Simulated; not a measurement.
## ZrOs: how the free axis answers a strain

ZrOs, Pm-3m, a = 3.247 Å. The structure is a COD entry; whether it is the stable form wasn't checked. The program: PBEsol, PAW, 420 eV, Γ-centred 16×16×16 mesh on 2 atoms, Gaussian smearing 0.10 eV; no spin polarisation. Series: biaxial strain in the a-b plane, c and atoms relaxed; x is the strain in per cent. y is the change of c in per cent of 3.247 Å.

| x (%) | y (%) |
| --- | --- |
| -3.0 | ? |
| -2.0 | 1.52 |
| -1.0 | 0.73 |
| 0.0 | 0.00 |
| 1.0 | -0.73 |
| 2.0 | -1.36 |
| 3.0 | -1.94 |

Problem. Fit y = c1 x + c2 x² to the other rows, say what c1 measures, and predict the missing y.

Solution. Least squares on the rows shown. y = −0.7180 x + 0.02232 x². With no stress along c, c1 = −2C12/C11 = -0.718. At x = -3.0 the fit asked for gives 2.35 %. The run gave 2.54 %, so the fit is 0.19 % too low, 4.2 % of the span of the series, against an rms of 0.02 % on the fitted rows. The row lies outside the fitted range. With a term in x³ added, a fit to the same known rows predicts 2.28 %, further off still.

Spin–orbit coupling is left out, which can shift energies with elements as heavy as these.

Wall-clock times with 2 atoms in the input, where recorded: PBEsol single point, 4.2 s; PBEsol cell relaxation (6 runs), 50 to 64 s each. They ran on one thread of Arm Neoverse V2. This isn't a like-for-like benchmark. The hosts were shared with other jobs. The program was a development build.
